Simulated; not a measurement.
Which way does ZnCl2 + MgF2 ⇌ ZnF2 + MgCl2 run?

Plane-wave DFT with scalar-relativistic PAW potentials, cutoff 500 eV, Γ-centred meshes chosen by cell and gap, Gaussian smearing with energies taken to zero width. Every cell was relaxed (cell and atoms) in a run of its own, within the symmetry of its start. Functional: r2SCAN.

Total energies hold large constants for each element; a whole number of eV per atom of each element is taken off below, which cancels in a balanced reaction.

| compound | lowest structure computed | structures tried | V (Å³/atom) | gap on mesh (eV) | E (eV per formula unit, common shift removed) |
| --- | --- | --- | --- | --- | --- |
| ZnCl2 | I-42d | 2 | 25.75 | 4.73 | -2.8505 |
| MgF2 | P4_2/mnm | 3 | 10.85 | 8.07 | -11.6235 |
| ZnF2 | P4_2/mnm | 2 | 11.53 | 4.28 | -7.1551 |
| MgCl2 | P-3m1 | 3 | 23.29 | 6.46 | -5.9339 |

**Question.** Work out the reaction energy at 0 K.

**Answer.** ΔE = E(ZnF2) + E(MgCl2) − E(ZnCl2) − E(MgF2) = 1.385 eV, or 134 kJ per mole of reaction (231 meV/atom). The left side is lower: Zn takes Cl and Mg takes F. Pauling's electronegativities (Mg 1.31, Zn 1.65; Cl 3.16, F 3.98) would pair Mg with F, the most ionic bond; the result follows that. All four are computed as solids; where they are solids at ordinary conditions entropy changes little. A lower structure that wasn't tried would shift the value, and mixed crystals may lie lower than either side. This functional puts MgCl2 lowest in P-3m1, which isn't its usual phase at room temperature.

An odd mesh misses points on the zone edge, so a gap read on it can be too wide. Each cell of MgCl2 holds layers, and where no dispersion correction was added their binding is poorly described.

Cost: 4 timed runs behind this (r2SCAN cell relaxation; inputs of 3 to 6 atoms) took 24 s to 3.5 min of wall time each, on 1 to 2 threads of Arm Neoverse V1 or Intel Xeon 6975P-C (Granite Rapids), where recorded. Some hosts were shared, so the times are rough. The program was a development build.
